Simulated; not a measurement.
Working through a frozen displacement of one atom of CoCN, space group R3m

Program: an electronic-structure code, Python API.

Run as a notebook:

**Cell 1**
```python
import warnings

import dft as az
import numpy as np
```

**Cell 2**
```python
K_DENSITY = 5.1
FILLING = "fermi_dirac"

warnings.simplefilter("ignore", az.DeckWarning)
```

**Cell 3**
```python
cell = (
    az.Lattice.of((1.401988, 0.809438, 3.607038), (-1.401988, 0.809438, 3.607038), (0.0, -1.618877, 3.607038))
    .atom("Co", (0.997495, 0.997495, 0.997495))
    .atom("C", (0.555122, 0.555122, 0.555122))
    .atom("N", (0.438166, 0.438166, 0.438166))
    .moments(Co=1.8)
)
```

**Cell 4**
```python
inverse = np.linalg.inv(np.array(cell.lattice.vectors))
home = np.array(cell.sites[1].position)
values = np.linspace(-0.02, 0.02, 5)
energies, pulls = [], []
for shift in values:
    moved = cell.move(1, to=home + shift * inverse[0])
    job = (
        moved.calculation()
        .basis(18 * az.Ha)
        .kpoints(density=K_DENSITY)
        .occupations(FILLING)
        .spin(az.SpinTreatment.COLLINEAR)
        .forces()
    )
    summary = job.run(threads=1).report
    energies.append(summary["free_energy_ev"])
    pulls.append(summary["forces_ev_ang"][1][0])
```
Output:
```text
RunWarning: the starting moments were not kept: the SCF closed with an absolute magnetisation of 4.0e-6 μB, where they sum to 1.8 μB in size (1 site). That is at most 0.1 of that sum. Measured as dr2_m measures the in/out step, that magnetisation stands 6.7e-12 eV from none, at or under the dr2_threshold of 1.0e-7 eV: [...]
```

**Cell 5**
```python
# the force is minus the slope of the free energy
print("shift (A)   dE (eV)   force along x (eV/A)")
for shift, e, f in zip(values, energies, pulls):
    print(f"{shift:8.3f} {e - energies[2]:10.5f} {f:12.4f}")
print(f"stiffness from energies {2 * np.polyfit(values, energies, 2)[0]:.3f}, from forces {-np.polyfit(values, pulls, 1)[0]:.3f} eV/A^2")
```
Output:
```text
shift (A)   dE (eV)   force along x (eV/A)
  -0.020    0.00111       0.1111
  -0.010    0.00028       0.0555
   0.000    0.00000       0.0000
   0.010    0.00028      -0.0555
   0.020    0.00111      -0.1111
stiffness from energies 5.549, from forces 5.552 eV/A^2
```

The curvature of the energy gives 5.549 eV/Å² and the slope of the force 5.552 eV/Å², a positive curvature.

Reading the output:
- The SCF didn't keep the moments it started from (some shrank, vanished or turned); what is printed is the state reached.
- In a metal a curvature from energy changes of a few meV or less hangs on mesh and smearing, in size and even in sign.
- No functional is typed, so the default, PBE, holds.
- The structure comes from a database of computed cells and needn't be a stable or known phase.
- Warnings are shown shortened and without file and line.
- All periodic images of the atom move with it, so the curvature is one diagonal element of the zone-centre force constants and no normal mode; a positive value doesn't exclude soft modes in which several atoms move.
- The script silences the warnings on its input, which a real study should read.
- Timing: 17 min on 1 thread of Arm Neoverse V2, with other jobs on the host, peak memory 1.7 GiB.
